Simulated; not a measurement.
## InRh under changes of volume

One of the cells (16.323 Å³/atom); the others are scaled copies at fixed shape and fractional positions:

```xyz
2
Lattice="3.1960 0.0000 0.0000 0.0000 3.1960 0.0000 0.0000 0.0000 3.1960" Properties=species:S:1:pos:R:3 pbc="T T T"
In    1.5980    1.5980    1.5980
Rh    0.0000    0.0000    0.0000
```

```yaml
Program: an electronic-structure code
Functional: r2SCAN
Potentials_or_basis: all-electron LAPW, scalar-relativistic
Cutoff: 263 eV (chosen from the basis error)
Basis_error_allowed: 0.001 eV/atom
k_mesh: 8 × 8 × 8
Occupations: fermi-dirac, width 0.05 eV
Spin: no spin polarisation
```

| volume (Å³/atom) | energy over the lowest point (meV/atom) | pressure (GPa) |
| --- | --- | --- |
| 15.343 | 45.06 | 14.2 |
| 15.670 | 21.19 | 9.4 |
| 15.996 | ? | ? |
| 16.323 | 0.00 | 1.4 |
| 16.649 | 0.72 | -2.0 |
| 16.976 | 7.85 | -4.9 |
| 17.302 | 20.66 | -7.5 |

What does the run at 15.996 Å³/atom give?

Energy over the lowest point 6.53 meV/atom; pressure 5.2 GPa.

Worked out: A Birch-Murnaghan fit of order 3 (a polynomial in V^(-2/3)) to the other rows has its minimum at 16.45 Å³/atom with B0 = V·E''(V) = 170 GPa and B' = 5.0. It gives 6.54 meV/atom at 15.996 Å³/atom, against the run's 6.53, and -dE/dV = 5.1 GPa, against 5.2.

Energies are extrapolated to zero smearing.

Time and hardware: 7 timed runs behind this (r2SCAN single point; inputs of 2 atoms) needed 15 to 21 s of wall time each (median 18 s), on one thread of Intel Xeon at 2.7 GHz. Launch command: `dft run input.yaml --threads 1 --pin off --max-ram 3072MiB --backend cpu --events-out ev --progress --plain --runs-dir out`. The hosts were shared, and the program was a development build.
